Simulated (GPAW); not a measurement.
The system is CaC2.

```
Ca C
1.0
    -1.93430    1.93430    3.20211
     1.93430   -1.93430    3.20211
     1.93430    1.93430   -3.20211
Ca C
1 2
Direct
  0.00000 0.00000 0.00000
  0.40211 0.40211 0.00000
  0.59789 0.59789 0.00000
```

The cell comes from a database or a generator and needn't be the stable form of this composition.

- Program: GPAW 26.7.0
- Task: relaxation of cell and atoms
- Functional: PBEsol
- Dispersion: D4
- Potentials or basis: PAW data sets generated in the run's folder for this functional
- Cutoff: 800 eV
- Basis: pw
- k mesh: 6 × 6 × 6
- Occupations: fermi-dirac, width 0.05 eV
- Spin: no spin polarisation

At the start: pressure -2.0 GPa; volume 15.97 Å³/atom.

**Question.** How do energy, volume and symmetry change on relaxing?

**Answer.** Over 12 steps the energy falls by 6.7 meV/atom and the volume is 15.21 Å³/atom (-4.8 %); space group I4/mmm (No. 139, to 0.05 Å).

Step by step:
```csv
step,energy change (eV),largest force (eV/Å),pressure (GPa),volume (Å³)
1,0.0000,0.6442,-2.04,47.92
2,-0.0014,0.7130,-3.56,47.78
3,-0.0074,0.1304,-2.61,47.61
4,-0.0128,0.2721,-1.50,47.13
5,-0.0176,0.3937,-0.23,46.31
6,-0.0189,0.1674,0.13,45.86
7,-0.0192,0.0022,0.02,45.77
8,-0.0194,0.0755,-0.08,45.75
9,-0.0197,0.1328,-0.17,45.71
10,-0.0199,0.1078,-0.15,45.67
11,-0.0200,0.0366,-0.05,45.64
12,-0.0200,0.0042,-0.01,45.64
```

Final structure:
```xyz
3
Lattice="-1.8991 1.8991 3.1635 1.8991 -1.8991 3.1635 1.8991 1.8991 -3.1635" Properties=species:S:1:pos:R:3 pbc="T T T"
Ca    0.0000    0.0000    0.0000
C     0.0000    0.0000    2.5336
C     0.0000    0.0000    3.7934
```

Caveat: the real-space grid changes only in steps as the cell moves.

A run of the PBEsol+D4 cell relaxation behind this (3 atoms in its input) needed 8.2 min on one thread of Arm Neoverse V2. The host was shared with other jobs.
